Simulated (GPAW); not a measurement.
SnS2 (Berndtite-2T), 3 atoms in the cell. Symmetry: P-3m1, No. 164, trigonal system. Conventional cell: a = 3.639 Å, b = 3.639 Å, c = 5.868 Å, α = 90.00°, β = 90.00°, γ = 120.00°. Sn (site symmetry -3m) has 6 S at 2.56 Å as nearest neighbours. S (site symmetry 3m) has 3 Sn at 2.56 Å as nearest neighbours. 

- Program: GPAW 26.7.0
- Task: relaxation of cell and atoms
- Functional: PBEsol
- Dispersion: D3(BJ)
- Potentials or basis: PAW data sets generated in the run's folder for this functional
- Cutoff: 600 eV
- Basis: pw
- k mesh: 8 × 8 × 5
- Occupations: fermi-dirac, width 0.05 eV
- Spin: no spin polarisation
- Maxiter: 150
- Optimizer: FIRE
- Fmax: 0.02 eV/Å
- Max steps: 100
- Convergence: density=1e-05 forces=0.0001

Potentials or basis: PAW data sets generated in the run's folder for this functional, pw.

Command:

```bash
$ gpaw-setup -f PBEsol S Sn
$ OMP_NUM_THREADS=1 python run.py
```

Hardware: 1 thread of Arm Neoverse V1, on a shared host.

How long does it take, and how much memory?

Run time: 9.4 min on 1 thread of Arm Neoverse V1 (shared host), peak memory 0.52 GiB. Counts: scf iterations 152, plane waves 2297, bands 24, k points 40, ion steps 16.
